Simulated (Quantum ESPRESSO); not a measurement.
# Al2O3 (C2/c) in Quantum ESPRESSO: equation of state

Aim: energy against volume of Al2O3 in PBE, for its equilibrium volume and stiffness.

All numbers are computed with Quantum ESPRESSO 7.5; they aren't measurements. Logs are shortened: lines on timing, memory, paths and dates and some standing lists are left out, and cuts for length are marked.

## Step 1: The crystal as given

It takes space group C2/c (No. 15, monoclinic). The conventional cell has a = 8.867 Å, b = 5.740 Å, c = 5.146 Å, α = 90.00°, β = 115.17°, γ = 90.00°. Al (site symmetry 1) is surrounded by 5 O at 1.78 to 2.02 Å. O (site symmetry 1) has 3 Al at 1.78 to 1.89 Å as nearest neighbours. O (site symmetry 2) is surrounded by 4 Al at 1.88 to 2.02 Å.

The cell comes from a database or a generator and needn't be the stable form of this composition.

## Step 2: Single point, PBE, 11.14 Å³/atom

pw.in

```
&CONTROL
  calculation = 'scf'
  prefix = 'pwscf'
  outdir = './tmp'
  pseudo_dir = './pseudo'
  tprnfor = .true.
  tstress = .true.
  disk_io = 'nowf'
/
&SYSTEM
  ibrav = 0
  nat = 10
  ntyp = 2
  ecutwfc = 55
  ecutrho = 440
  nbnd = 33
  occupations = 'smearing'
  smearing = 'fd'
  degauss = 0.00367493
/
&ELECTRONS
  conv_thr = 2d-09
  electron_maxstep = 120
  mixing_beta = 0.5
/
ATOMIC_SPECIES
Al    26.9815 Al.pbe-n-kjpaw_psl.1.0.0.UPF
O     15.9990 O.pbe-n-kjpaw_psl.0.1.UPF
CELL_PARAMETERS angstrom
   4.3429726632   -2.8113105674    0.0000000000
   4.3429726632    2.8113105674    0.0000000000
  -2.1438755709    0.0000000000    4.5627715894
ATOMIC_POSITIONS crystal
Al     0.7420240000    0.9272510000    0.4189570000
Al     0.2579760000    0.0727490000    0.5810430000
Al     0.9272510000    0.7420240000    0.9189570000
Al     0.0727490000    0.2579760000    0.0810430000
O      0.3926860000    0.1806220000    0.3549530000
O      0.9573580000    0.0426420000    0.2500000000
O      0.8193780000    0.6073140000    0.1450470000
O      0.6073140000    0.8193780000    0.6450470000
O      0.0426420000    0.9573580000    0.7500000000
O      0.1806220000    0.3926860000    0.8549530000
K_POINTS automatic
6 6 6 0 0 0
```

Potentials or basis: SSSP 1.3 efficiency PBE.

Started as:

```
$ OMP_NUM_THREADS=1 mpirun -n 2 pw.x -nk 2 -in pw.in > pw.out
```

pw.out:

```text
This program is part of the open-source Quantum ESPRESSO suite
     for quantum simulation of materials; please cite
         "P. Giannozzi et al., J. Phys.:Condens. Matter 21 395502 (2009);
         "P. Giannozzi et al., J. Phys.:Condens. Matter 29 465901 (2017);
         "P. Giannozzi et al., J. Chem. Phys. 152 154105 (2020);
     in publications or presentations arising from this work. More details at

     file Al.pbe-n-kjpaw_psl.1.0.0.UPF: wavefunction(s)  3S 3P renormalized
     file O.pbe-n-kjpaw_psl.0.1.UPF: wavefunction(s)  2P renormalized
     Message from routine setup:
     using ibrav=0 with symmetry is DISCOURAGED, use correct ibrav instead

     K-points division:     npool     =       2
     Subspace diagonalization in iterative solution of the eigenvalue problem:
     a serial algorithm will be used

     G-vector sticks info
     --------------------
     sticks:   dense  smooth     PW     G-vecs:    dense   smooth      PW
     Sum        3049    1535    457               117223    41455    6709

     Using Slab Decomposition

     bravais-lattice index     =            0
     lattice parameter (alat)  =       9.7765  a.u.
     unit-cell volume          =     751.8847 (a.u.)^3
     number of atoms/cell      =           10
     number of atomic types    =            2
     number of electrons       =        48.00
     number of Kohn-Sham states=           33
     kinetic-energy cutoff     =      55.0000  Ry
     charge density cutoff     =     440.0000  Ry
     scf convergence threshold =      2.0E-09
     mixing beta               =       0.5000
     number of iterations used =            8  plain     mixing
     Exchange-correlation= SLA  PW   PBX  PBC
                           (   1   4   3   4   0   0   0)

     celldm(1)=   9.776457  celldm(2)=   0.000000  celldm(3)=   0.000000
     celldm(4)=   0.000000  celldm(5)=   0.000000  celldm(6)=   0.000000

     crystal axes: (cart. coord. in units of alat)
               a(1) = (   0.839469  -0.543408   0.000000 )
               a(2) = (   0.839469   0.543408   0.000000 )
               a(3) = (  -0.414397   0.000000   0.881954 )

     reciprocal axes: (cart. coord. in units 2 pi/alat)
               b(1) = (  0.595615 -0.920119  0.279857 )
               b(2) = (  0.595615  0.920119  0.279857 )
               b(3) = ( -0.000000  0.000000  1.133846 )

     PseudoPot. # 1 for Al read from file:
     Al.pbe-n-kjpaw_psl.1.0.0.UPF
     Pseudo is Projector augmented-wave + core cor, Zval =  3.0
     Generated using "atomic" code by A. Dal Corso  v.5.1
     Shape of augmentation charge: PSQ
     Using radial grid of 1135 points,  6 beta functions with:
                l(1) =   0
                l(2) =   0
                l(3) =   1
                l(4) =   1
                l(5) =   2
                l(6) =   2
     Q(r) pseudized with 0 coefficients

     PseudoPot. # 2 for O  read from file:
     O.pbe-n-kjpaw_psl.0.1.UPF
     Pseudo is Projector augmented-wave + core cor, Zval =  6.0
     Generated using "atomic" code by A. Dal Corso  v.5.0.99 svn rev. 10869
     Shape of augmentation charge: BESSEL
     Using radial grid of 1095 points,  4 beta functions with:
                l(1) =   0
                l(2) =   0
                l(3) =   1
                l(4) =   1
     Q(r) pseudized with 0 coefficients

     atomic species   valence    mass     pseudopotential
     Al                3.00    26.98150     Al( 1.00)
     O                 6.00    15.99900     O ( 1.00)

      4 Sym. Ops., with inversion, found ( 2 have fractional translation)

   Cartesian axes

     site n.     atom                  positions (alat units)
         1        Al     tau(   1) = (   1.2276893   0.1006539   0.3695009  )
         2        Al     tau(   2) = (   0.0368506  -0.1006539   0.5124534  )
         3        Al     tau(   3) = (   1.0204906  -0.1006539   0.8104781  )
         4        Al     tau(   4) = (   0.2440493   0.1006539   0.0714762  )
         5        O      tau(   5) = (   0.3341825  -0.1152373   0.3130523  )
         6        O      tau(   6) = (   0.7358693  -0.4970642   0.2204886  )
         7        O      tau(   7) = (   1.1375560  -0.1152373   0.1279248  )
         8        O      tau(   8) = (   0.9303574   0.1152373   0.5689020  )
         9        O      tau(   9) = (   0.5286706   0.4970642   0.6614657  )
        10        O      tau(  10) = (   0.1269838   0.1152373   0.7540295  )

     number of k points=    68  Fermi-Dirac smearing, width (Ry)=  0.0037
                       cart. coord. in units 2pi/alat
        k(    1) = (   0.0000000   0.0000000   0.0000000), wk =   0.0092593
        k(    2) = (   0.0000000   0.0000000   0.1889743), wk =   0.0185185
        k(    3) = (   0.0000000   0.0000000   0.3779485), wk =   0.0185185
        k(    4) = (   0.0000000   0.0000000  -0.5669228), wk =   0.0092593
        k(    5) = (   0.0992691   0.1533531   0.0466429), wk =   0.0370370
        k(    6) = (   0.0992691   0.1533531   0.2356171), wk =   0.0370370
[... 60 lines left out ...]
        k(   67) = (  -0.5956149   0.0000000   0.0980914), wk =   0.0185185
        k(   68) = (  -0.5956149   0.0000000  -0.8467799), wk =   0.0092593

     Dense  grid:   117223 G-vectors     FFT dimensions: (  72,  72,  64)

     Smooth grid:    41455 G-vectors     FFT dimensions: (  48,  48,  48)

     Initial potential from superposition of free atoms

     starting charge      47.9908, renormalised to      48.0000
     Starting wfcs are   40 randomized atomic wfcs
     Checking if some PAW data can be deallocated...

     Self-consistent Calculation

     iteration #  1     ecut=    55.00 Ry     beta= 0.50
     Davidson diagonalization with overlap
     ethr =  1.00E-02,  avg # of iterations =  4.3

     total energy              =    -408.42913980 Ry
     estimated scf accuracy    <       2.55973617 Ry

     iteration #  2     ecut=    55.00 Ry     beta= 0.50
     Davidson diagonalization with overlap
     ethr =  5.33E-03,  avg # of iterations =  2.0

     total energy              =    -409.21001985 Ry
     estimated scf accuracy    <       0.29552715 Ry

     iteration #  3     ecut=    55.00 Ry     beta= 0.50
     Davidson diagonalization with overlap
     ethr =  6.16E-04,  avg # of iterations =  5.1
[... 8 lines left out ...]
     total energy              =    -409.24376026 Ry
     estimated scf accuracy    <       0.01736244 Ry

     iteration #  5     ecut=    55.00 Ry     beta= 0.50
     Davidson diagonalization with overlap
     ethr =  3.62E-05,  avg # of iterations =  1.8

     total energy              =    -409.24360453 Ry
     estimated scf accuracy    <       0.00280055 Ry

     iteration #  6     ecut=    55.00 Ry     beta= 0.50
     Davidson diagonalization with overlap
     c_bands:  1 eigenvalues not converged
     ethr =  5.83E-06,  avg # of iterations =  5.9

     total energy              =    -409.24431055 Ry
     estimated scf accuracy    <       0.00001504 Ry

     iteration #  7     ecut=    55.00 Ry     beta= 0.50
     Davidson diagonalization with overlap
     ethr =  3.13E-08,  avg # of iterations =  4.6

     total energy              =    -409.24432228 Ry
     estimated scf accuracy    <       0.00000515 Ry

     iteration #  8     ecut=    55.00 Ry     beta= 0.50
     Davidson diagonalization with overlap
     ethr =  1.07E-08,  avg # of iterations =  1.9

     total energy              =    -409.24432229 Ry
     estimated scf accuracy    <       0.00000126 Ry
[... 5 lines left out ...]
     total energy              =    -409.24432249 Ry
     estimated scf accuracy    <       0.00000006 Ry

     iteration # 10     ecut=    55.00 Ry     beta= 0.50
     Davidson diagonalization with overlap
     ethr =  1.26E-10,  avg # of iterations =  3.6

     total energy              =    -409.24432250 Ry
     estimated scf accuracy    <          6.9E-09 Ry

     iteration # 11     ecut=    55.00 Ry     beta= 0.50
     Davidson diagonalization with overlap
     ethr =  1.44E-11,  avg # of iterations =  3.5

     End of self-consistent calculation

          k = 0.0000 0.0000 0.0000 (  5195 PWs)   bands (ev):

   -14.7125 -13.0495 -12.8614 -12.7644 -12.4089 -11.9505  -2.4210  -2.1648
    -0.9692  -0.5691  -0.0950   0.2755   1.0153   1.3281   1.3404   2.1811
     2.4901   2.7554   3.1149   3.1358   3.4918   3.5084   4.0890   4.1564
     9.1813  12.9094  13.7085  14.0587  14.1238  14.3789  14.5855  15.1355
    16.1979

          k = 0.0000 0.0000 0.1890 (  5184 PWs)   bands (ev):

   -14.6245 -13.2126 -12.8713 -12.7589 -12.3557 -11.9650  -2.2216  -2.1514
    -1.0093  -0.5660   0.0276   0.1923   1.0684   1.3087   1.7199   2.0900
     2.2780   2.5257   2.8449   3.2483   3.4872   3.5057   4.0213   4.0918
     9.6045  12.9092  13.3635  13.8063  14.0656  14.1788  15.0389  15.6219
    16.1057

          k = 0.0000 0.0000 0.3779 (  5198 PWs)   bands (ev):
[... 481 lines left out ...]
   -14.0682 -13.5556 -13.2008 -12.7917 -12.2705 -12.1467  -1.4700  -1.1293
    -0.8325  -0.4218  -0.3424   0.5578   0.6487   1.1824   1.4441   1.9363
     2.2856   2.3410   2.6379   2.7295   3.1968   3.4753   3.5653   3.7736
    12.1464  12.5937  13.1881  13.2781  13.8370  14.8690  15.2689  15.5498
    16.0737

          k =-0.0000-0.6134-0.5669 (  5176 PWs)   bands (ev):

   -13.8194 -13.8194 -12.9947 -12.9947 -12.2212 -12.2212  -1.0966  -1.0966
    -0.7593  -0.7593   0.1701   0.1701   0.9257   0.9257   1.5016   1.5016
     2.3524   2.3524   2.6254   2.6254   3.3535   3.3535   3.6807   3.6807
    12.4631  12.4631  13.1289  13.1289  14.5365  14.5365  15.4364  15.4364
    16.0917

          k =-0.5956 0.0000-0.2799 (  5192 PWs)   bands (ev):

   -14.1429 -13.7119 -13.1537 -12.4157 -12.2819 -12.2583  -1.8807  -1.3182
    -0.8716  -0.1865  -0.0970   0.2590   0.6335   1.3633   1.4171   1.6516
     2.2705   2.5834   2.6787   2.8720   3.0843   3.6620   3.8076   3.8577
    11.9988  12.0267  13.1001  14.3140  14.3478  14.4415  14.4969  15.4338
    15.7591

          k =-0.5956 0.0000-0.0909 (  5183 PWs)   bands (ev):

   -14.1175 -13.6039 -13.2649 -12.4894 -12.2651 -12.2546  -1.7627  -1.1911
    -0.8705  -0.3623  -0.2220   0.3900   0.7918   1.4585   1.5058   1.6889
     2.2661   2.3446   2.6532   2.8108   3.1426   3.4263   3.7538   3.8382
    11.7965  12.5983  13.1511  13.7767  14.2026  14.6181  14.8620  15.4961
    15.9219

          k =-0.5956 0.0000 0.0981 (  5152 PWs)   bands (ev):

   -14.0088 -13.5219 -13.3369 -12.6974 -12.2464 -12.2460  -1.5221  -0.8698
    -0.7676  -0.7332  -0.3770   0.8480   0.8962   1.3330   1.5558   1.9217
     2.1438   2.2693   2.2727   2.7497   3.1599   3.2578   3.6099   3.6854
    11.9192  12.8180  13.2517  13.4880  14.3352  14.8521  14.9028  15.8124
    16.1046

          k =-0.5956 0.0000-0.8468 (  5180 PWs)   bands (ev):

   -13.7984 -13.7984 -13.0048 -13.0048 -12.2410 -12.2410  -1.2253  -1.2253
    -0.6708  -0.6708   0.1718   0.1718   1.2623   1.2623   1.7663   1.7663
     2.2083   2.2083   2.3317   2.3317   3.3279   3.3279   3.4921   3.4921
    12.2695  12.2695  13.4848  13.4848  14.6702  14.6703  15.4677  15.4678
    16.1970

     the Fermi energy is     7.1306 ev

!    total energy              =    -409.24432250 Ry
     total all-electron energy =     -2846.896803 Ry
     estimated scf accuracy    <          4.6E-10 Ry
     smearing contrib. (-TS)   =       0.00000000 Ry
     internal energy E=F+TS    =    -409.24432250 Ry

     The total energy is F=E-TS. E is the sum of the following terms:
     one-electron contribution =     -88.88835934 Ry
     hartree contribution      =      74.54900190 Ry
     xc contribution           =     -56.57942076 Ry
     ewald contribution        =    -142.60887550 Ry
     one-center paw contrib.   =    -195.71666880 Ry

     convergence has been achieved in  11 iterations

     Forces acting on atoms (cartesian axes, Ry/au):

     atom    1 type  1   force =     0.01202066   -0.00182153    0.00383632
     atom    2 type  1   force =    -0.01202066    0.00182153   -0.00383632
     atom    3 type  1   force =     0.01202066    0.00182153    0.00383632
     atom    4 type  1   force =    -0.01202066   -0.00182153   -0.00383632
     atom    5 type  2   force =     0.02512277    0.00799817    0.00404889
     atom    6 type  2   force =    -0.00000000    0.01506178   -0.00000000
     atom    7 type  2   force =    -0.02512277    0.00799817   -0.00404889
     atom    8 type  2   force =    -0.02512277   -0.00799817   -0.00404889
     atom    9 type  2   force =     0.00000000   -0.01506178    0.00000000
     atom   10 type  2   force =     0.02512277   -0.00799817    0.00404889

     Total force =     0.062848     Total SCF correction =     0.000033

     Computing stress (Cartesian axis) and pressure

          total   stress  (Ry/bohr**3)                   (kbar)     P=      129.70
   0.00075770  -0.00000000  -0.00002861          111.46       -0.00       -4.21
  -0.00000000   0.00097338  -0.00000000           -0.00      143.19       -0.00
  -0.00002861  -0.00000000   0.00091405           -4.21       -0.00      134.46

=------------------------------------------------------------------------------=
   JOB DONE.
=------------------------------------------------------------------------------=
```

It took 2.7 min on 2 MPI ranks of Arm Neoverse V1, shared host; peak memory 0.74 GiB.

What came out:

```yaml
Free_energy: -5568.0527 eV
Pressure: 13.0 GPa
Largest_force: 0.686 eV/Å
Band_gap_on_the_k_mesh: 5.02 eV, direct
```

## Step 3: Single point, PBE, 11.38 Å³/atom

pw.in, as its differences from that of step 2:

```diff
@@ -29,5 +29,5 @@
 CELL_PARAMETERS angstrom
-   4.3429726632   -2.8113105674    0.0000000000
-   4.3429726632    2.8113105674    0.0000000000
-  -2.1438755709    0.0000000000    4.5627715894
+   4.3735579855   -2.8311091815    0.0000000000
+   4.3735579855    2.8311091815    0.0000000000
+  -2.1589737836    0.0000000000    4.5949048424
 ATOMIC_POSITIONS crystal
```

Potentials or basis: SSSP 1.3 efficiency PBE.

Started as:

```
$ OMP_NUM_THREADS=1 mpirun -n 2 pw.x -nk 2 -in pw.in > pw.out
```

Run time: 2.7 min. Hardware: 2 MPI ranks of Arm Neoverse V1, shared host; peak memory 0.76 GiB.

It converged, with:

| Quantity | Value |
| --- | --- |
| Free energy | -5568.2148 eV |
| Pressure | 8.6 GPa |
| Largest force | 0.457 eV/Å |
| Band gap on the k mesh | 4.88 eV, direct |

## Step 4: Single point, PBE, 11.62 Å³/atom

pw.in, as its differences from that of step 3:

```diff
@@ -29,5 +29,5 @@
 CELL_PARAMETERS angstrom
-   4.3735579855   -2.8311091815    0.0000000000
-   4.3735579855    2.8311091815    0.0000000000
-  -2.1589737836    0.0000000000    4.5949048424
+   4.4037214075   -2.8506346894    0.0000000000
+   4.4037214075    2.8506346894    0.0000000000
+  -2.1738637285    0.0000000000    4.6265948427
 ATOMIC_POSITIONS crystal
```

Started as:

```
$ OMP_NUM_THREADS=1 mpirun -n 2 pw.x -nk 2 -in pw.in > pw.out
```

Wall time 2.7 min (2 MPI ranks of Arm Neoverse V1, shared host); peak memory 0.78 GiB.

It converged, with:

| Quantity | Value |
| --- | --- |
| Free energy | -5568.3156 eV |
| Pressure | 4.7 GPa |
| Largest force | 0.245 eV/Å |
| Band gap on the k mesh | 4.74 eV, direct |

## Step 5: Single point, PBE, 11.85 Å³/atom

pw.in, as its differences from that of step 4:

```diff
@@ -29,5 +29,5 @@
 CELL_PARAMETERS angstrom
-   4.4037214075   -2.8506346894    0.0000000000
-   4.4037214075    2.8506346894    0.0000000000
-  -2.1738637285    0.0000000000    4.6265948427
+   4.4334771845   -2.8698963189    0.0000000000
+   4.4334771845    2.8698963189    0.0000000000
+  -2.1885524425    0.0000000000    4.6578565670
 ATOMIC_POSITIONS crystal
```

Started as:

```
$ OMP_NUM_THREADS=1 mpirun -n 2 pw.x -nk 2 -in pw.in > pw.out
```

It took 2.7 min on 2 MPI ranks of Arm Neoverse V1, shared host; peak memory 0.78 GiB.

It converged, with:

```yaml
Free_energy: -5568.3609 eV
Pressure: 1.1 GPa
Largest_force: 0.072 eV/Å
Band_gap_on_the_k_mesh: 4.60 eV, direct
```

## Step 6: Single point, PBE, 12.09 Å³/atom

pw.in, as its differences from that of step 5:

```diff
@@ -29,5 +29,5 @@
 CELL_PARAMETERS angstrom
-   4.4334771845   -2.8698963189    0.0000000000
-   4.4334771845    2.8698963189    0.0000000000
-  -2.1885524425    0.0000000000    4.6578565670
+   4.4628388162   -2.8889028087    0.0000000000
+   4.4628388162    2.8889028087    0.0000000000
+  -2.2030465897    0.0000000000    4.6887041982
 ATOMIC_POSITIONS crystal
```

Potentials or basis: SSSP 1.3 efficiency PBE.

Started as:

```
$ OMP_NUM_THREADS=1 mpirun -n 2 pw.x -nk 2 -in pw.in > pw.out
```

Run time: 2.8 min. Hardware: 2 MPI ranks of Arm Neoverse V1, shared host; peak memory 0.8 GiB.

It converged, with:

| Item | Value |
| --- | --- |
| Free energy | -5568.3561 eV |
| Pressure | -2.1 GPa |
| Largest force | 0.141 eV/Å |
| Band gap on the k mesh | 4.46 eV, direct |

## Step 7: Single point, PBE, 12.33 Å³/atom

pw.in, as its differences from that of step 6:

```diff
@@ -29,5 +29,5 @@
 CELL_PARAMETERS angstrom
-   4.4628388162   -2.8889028087    0.0000000000
-   4.4628388162    2.8889028087    0.0000000000
-  -2.2030465897    0.0000000000    4.6887041982
+   4.4918191011   -2.9076624435    0.0000000000
+   4.4918191011    2.9076624435    0.0000000000
+  -2.2173524879    0.0000000000    4.7191511825
 ATOMIC_POSITIONS crystal
```

Started as:

```
$ OMP_NUM_THREADS=1 mpirun -n 2 pw.x -nk 2 -in pw.in > pw.out
```

Wall time 2.8 min (2 MPI ranks of Arm Neoverse V1, shared host); peak memory 0.82 GiB.

Results (log left out):

```yaml
Free_energy: -5568.3060 eV
Pressure: -5.0 GPa
Largest_force: 0.307 eV/Å
Band_gap_on_the_k_mesh: 4.33 eV, direct
```

## Step 8: Single point, PBE, 12.56 Å³/atom

pw.in, as its differences from that of step 7:

```diff
@@ -29,5 +29,5 @@
 CELL_PARAMETERS angstrom
-   4.4918191011   -2.9076624435    0.0000000000
-   4.4918191011    2.9076624435    0.0000000000
-  -2.2173524879    0.0000000000    4.7191511825
+   4.5204301852   -2.9261830858    0.0000000000
+   4.5204301852    2.9261830858    0.0000000000
+  -2.2314761329    0.0000000000    4.7492102807
 ATOMIC_POSITIONS crystal
```

Started as:

```
$ OMP_NUM_THREADS=1 mpirun -n 2 pw.x -nk 2 -in pw.in > pw.out
```

Run time: 3.1 min. Hardware: 2 MPI ranks of Arm Neoverse V1, shared host; peak memory 0.82 GiB.

Results (log left out):

- Free energy: -5568.2149 eV
- Pressure: -7.6 GPa
- Largest force: 0.462 eV/Å
- Band gap on the k mesh: 4.20 eV, direct

## Step 9: Equation of state, PBE

Potentials or basis: SSSP 1.3 efficiency PBE.

No new run: the results of the series are fitted here.

What came out:

```yaml
Equilibrium_volume: 11.95 Å³/atom
Bulk_modulus_at_fixed_shape_and_positions: 164 GPa
Pressure_derivative_of_the_bulk_modulus: 4.1
```

Energy against volume, from the lowest point:
```tsv
volume (Å³/atom)	energy (meV/atom)
11.142	30.82
11.379	14.61
11.616	4.53
11.853	0.00
12.090	0.48
12.327	5.49
12.564	14.60
```

Caveat: the cell was scaled at fixed shape and fractional positions, which overstates the stiffness of a crystal with free parameters, most of all of layers and chains.
